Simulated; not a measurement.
Bulk crystal (InP) after relaxation:

```cif
data_structure
_symmetry_space_group_name_H-M 'Fm-3m'
_symmetry_Int_Tables_number 225
_cell_length_a 5.5403
_cell_length_b 5.5403
_cell_length_c 5.5403
_cell_angle_alpha 90.000
_cell_angle_beta 90.000
_cell_angle_gamma 90.000
_cell_volume 170.06
loop_
_atom_site_label
_atom_site_type_symbol
_atom_site_symmetry_multiplicity
_atom_site_Wyckoff_symbol
_atom_site_fract_x
_atom_site_fract_y
_atom_site_fract_z
_atom_site_occupancy
In1 In 4 a 0.00000 0.00000 0.00000 1
P1 P 4 b 0.50000 0.00000 0.00000 1
```

Miller indices refer to the conventional cell of Fm-3m (No. 225), a = 5.540 Å, b = 5.540 Å, c = 5.540 Å, α = 90.00°, β = 90.00°, γ = 90.00°.

These are results of DFT PBE, scalar-relativistic, plane waves, PAW, not measurements. Cutoff 420 eV, Gaussian smearing of 0.10 eV, no spin polarisation. A dipole correction acts along the normal.

The slab isn't stoichiometric, so its surface energy depends on the chemical potentials; it is given with the excess atoms taken from the element's standard state, a limit at which the compound may itself be unstable, so the figure can be too low.

A relaxed slab with low-index faces, about a nanometre thick, has these properties:

```
Surface energy with the excess atoms taken from the elements : 0.40 J/m²
Work function                                                : 4.25 eV
```

Question: Which low-index plane was cut, and which atoms end it?

Answer: The (111) plane, with In in the top plane and In in the bottom one as cut, before relaxation. The planes from bottom to top: In, P, In, P, In, P, In.

The reference crystal is the rock-salt form of InP, which isn't its usual structure.

Timing: 6 of the runs behind this took 4 to 31 s of wall time each (median 7.8 s), on 1 to 2 threads of various AMD EPYC and Intel Xeon processors (where recorded). Among them: PBE cell relaxation (2 atoms), 4 s on 2 threads; PBE single point (2 runs, 2 to 7 atoms), 5.6 to 10 s each on one thread; PBE relaxation (7 atoms), 27 s on one thread. The times give a sense of scale, and aren't a controlled comparison. Some hosts were shared with other jobs. The program was a development build.
